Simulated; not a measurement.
The system is MnAu2.

```xyz
3
Lattice="-1.6815 1.6815 4.2960 1.6815 -1.6815 4.2960 1.6815 1.6815 -4.2960" Properties=species:S:1:pos:R:3 pbc="T T T"
Au    0.0000    0.0000    5.5848
Au    0.0000    0.0000    3.0072
Mn    0.0000    0.0000    0.0000
```

Base run:

- Program: an electronic-structure code
- Functional: PBE
- Potentials or basis: built-in PAW
- Cutoff: 420 eV (not typed: the program's choice for these potentials)
- k mesh: 11 × 11 × 11
- Occupations: fermi-dirac, width 0.05 eV
- Spin: no spin polarisation

Its results: band gap on the k mesh none (metal or under the smearing width); pressure -2.0 GPa; largest force 1.804 eV/Å.

The run is repeated on the same cell with these changes: spin from no spin polarisation to collinear spin, ferromagnetic start. What comes out?

Band gap on the k mesh none (metal or under the smearing width); pressure 9.1 GPa; net moment 4.01 μB per cell; site moments Au +0.08; Mn +3.81 μB; largest force 2.111 eV/Å.

Caveats: forces of over 1 eV/Å show positions far from the minimum, so gaps and moduli don't describe the material at rest.

Cost: of two timed runs behind this (PBE single point; inputs of 3 atoms), the shorter needed 2.9 s of wall time and the longer 10 s, on 2 threads of Intel Xeon Platinum 8488C (Sapphire Rapids). The hosts were shared, so the times are rough. The program was a development build.
